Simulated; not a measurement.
Theory: DFT PBE, scalar-relativistic, plane waves, PAW. All cells share a 420 eV cutoff and Γ-centred k meshes spaced at most about 0.3 Å⁻¹ (about 0.25 or finer for metals, 2π included). No spin polarisation.

Each guess is relaxed in cell and atoms at zero pressure, on a coarse mesh first where it starts far from rest and then on a converged one. The steps can't lower the symmetry of the start, but it can rise. Energies are static (0 K, no zero-point motion).

Two unrelaxed guesses for Lu₂Te₃:

A.

```yaml
crystal:
  lattice:
    - [5.49406, 0.00000, 0.00000]
    - [0.00000, 5.49406, 0.00000]
    - [0.00000, 0.00000, 5.52812]
  atoms:
    - { symbol: Lu, position: [0.00000, 0.00000, 0.78428] }
    - { symbol: Lu, position: [0.00000, 0.00000, 0.32705] }
    - { symbol: Te, position: [0.50000, 0.50000, 0.74497] }
    - { symbol: Te, position: [0.50000, 0.00000, 0.91127] }
    - { symbol: Te, position: [0.00000, 0.50000, 0.91127] }
```

B.

```yaml
crystal:
  lattice:
    - [-2.98687, 2.98687, 4.35759]
    - [2.98687, -2.98687, 4.35759]
    - [2.98687, 2.98687, -4.35759]
  atoms:
    - { symbol: Lu, position: [0.63079, 0.63079, 0.00000] }
    - { symbol: Lu, position: [0.98204, 0.98204, 0.00000] }
    - { symbol: Te, position: [0.94258, 0.44258, 0.50000] }
    - { symbol: Te, position: [0.44258, 0.94258, 0.50000] }
    - { symbol: Te, position: [0.25013, 0.25013, 0.00000] }
```

Question: Which guess leads to the lower structure, and by how much?

Answer: B ends lower, by 0.46 eV/atom. A: P4mm at 33.4 Å³/atom → P4/mmm at 31.0 Å³/atom; B: I4mm at 31.1 Å³/atom → I4/mmm at 49.0 Å³/atom. Counting Te atoms around Lu (those within 1.25 times the shortest such distance or 1.15 times the sum of covalent radii; a plus sign parts nearer from farther groups), the end of A has Lu 4+4 and the end of B has Lu 1+4. End of A. Conventional cell: a = 4.648 Å, c = 7.168 Å. Lu is surrounded by 4 Te at 3.02 Å, 1 Lu at 3.31 Å, 4 Te at 3.68 Å and 1 Lu at 3.86 Å; Te on a site of symmetry 4/mmm is surrounded by 8 Lu at 3.68 Å; Te on a site of symmetry mmm is surrounded by 4 Lu at 3.02 Å and 4 Te at 3.29 Å. End of B. Conventional cell: a = 5.679 Å, c = 15.202 Å. Lu is surrounded by 1 Te at 2.76 Å and 4 Te at 3.02 Å; Te on a site of symmetry -4m2 has 4 Lu at 3.02 Å; Te on a site of symmetry 4/mmm has 2 Lu at 2.76 Å.

Ends held by symmetry can be saddle points. Neither end is the lowest form computed: that has space group Fddd (No. 70), is reached from a Materials Project cell and lies 268 meV/atom below the better end. These runs have no spin–orbit coupling, which can matter for Te. Some structure types and database cells were kept out of the candidates from the start, so a known form may be missing.
